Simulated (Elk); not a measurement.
# Compton profiles of Re (Fm-3m)

```
Re
1.0
     0.00000    1.97500    1.97500
     1.97500    0.00000    1.97500
     1.97500    1.97500    0.00000
Re
1
Direct
  0.00000 0.00000 0.00000
```

Conventional cell: a = 3.950 Å, b = 3.950 Å, c = 3.950 Å, α = 90.00°, β = 90.00°, γ = 90.00°. Re (atom 1) has 12 Re at 2.79 Å as nearest neighbours.

Unless marked otherwise, the numbers come from PBEsol, all-electron APW+lo in Elk 11.2.3 with local patches, scalar-relativistic. k mesh 12×12×12, Fermi-Dirac smearing of 0.027 eV, RKmax 7.5. Cell and positions are as listed in the database, not relaxed. This phase needn't be the one found at ambient conditions.

The momentum density of the 29 electrons in bands (cores left out) is summed up to 8 bohr⁻¹ and integrated over planes: J(p) = ∬ ρ(p) d²p⊥, in electrons a cell per bohr⁻¹, impulse approximation, no correlation correction.

(1) What are the directional profiles (Cartesian directions)?

(2) How many electrons have |p| along the first direction under 4 bohr⁻¹?

## Answers

(1) 

```json
{"p (bohr⁻¹)": "0.00", "J[100]": "6.083", "J[110]": "6.586", "J[111]": "6.350"}
{"p (bohr⁻¹)": "0.25", "J[100]": "6.275", "J[110]": "6.231", "J[111]": "6.205"}
{"p (bohr⁻¹)": "0.50", "J[100]": "5.919", "J[110]": "5.688", "J[111]": "5.878"}
{"p (bohr⁻¹)": "0.75", "J[100]": "5.084", "J[110]": "5.064", "J[111]": "5.115"}
{"p (bohr⁻¹)": "1.00", "J[100]": "4.180", "J[110]": "4.246", "J[111]": "4.259"}
{"p (bohr⁻¹)": "1.25", "J[100]": "3.384", "J[110]": "3.325", "J[111]": "3.339"}
{"p (bohr⁻¹)": "1.50", "J[100]": "2.469", "J[110]": "2.568", "J[111]": "2.502"}
{"p (bohr⁻¹)": "1.75", "J[100]": "1.893", "J[110]": "1.879", "J[111]": "1.890"}
{"p (bohr⁻¹)": "2.00", "J[100]": "1.594", "J[110]": "1.499", "J[111]": "1.560"}
{"p (bohr⁻¹)": "2.25", "J[100]": "1.307", "J[110]": "1.315", "J[111]": "1.307"}
{"p (bohr⁻¹)": "2.50", "J[100]": "1.103", "J[110]": "1.151", "J[111]": "1.129"}
{"p (bohr⁻¹)": "2.75", "J[100]": "1.000", "J[110]": "1.004", "J[111]": "1.000"}
{"p (bohr⁻¹)": "3.00", "J[100]": "0.918", "J[110]": "0.905", "J[111]": "0.912"}
{"p (bohr⁻¹)": "3.25", "J[100]": "0.849", "J[110]": "0.848", "J[111]": "0.849"}
{"p (bohr⁻¹)": "3.50", "J[100]": "0.796", "J[110]": "0.798", "J[111]": "0.798"}
{"p (bohr⁻¹)": "3.75", "J[100]": "0.747", "J[110]": "0.745", "J[111]": "0.745"}
{"p (bohr⁻¹)": "4.00", "J[100]": "0.694", "J[110]": "0.693", "J[111]": "0.693"}
```

(2) Twice the area under J[100] is 20.45 (the cutoff trims the planes, and the coarse grid in p adds an error of a per cent or so) of 29; the rest lies at higher momentum, in the tails that orthogonality to the cores and any tightly bound shells give, or beyond the cutoff.

Keep in mind: no spin-orbit coupling on heavy atoms; this read-out of Elk was held against a second program or published values on a few crystals only; momentum cutoff trims the tails of tight shells; anisotropy of a metal carries mesh noise.

Run time: the Elk run behind this took 35 s of wall time on one thread of Intel Xeon 6975P-C (Granite Rapids). Launch command: `OMP_NUM_THREADS=1 elk`. The host was shared with other jobs.
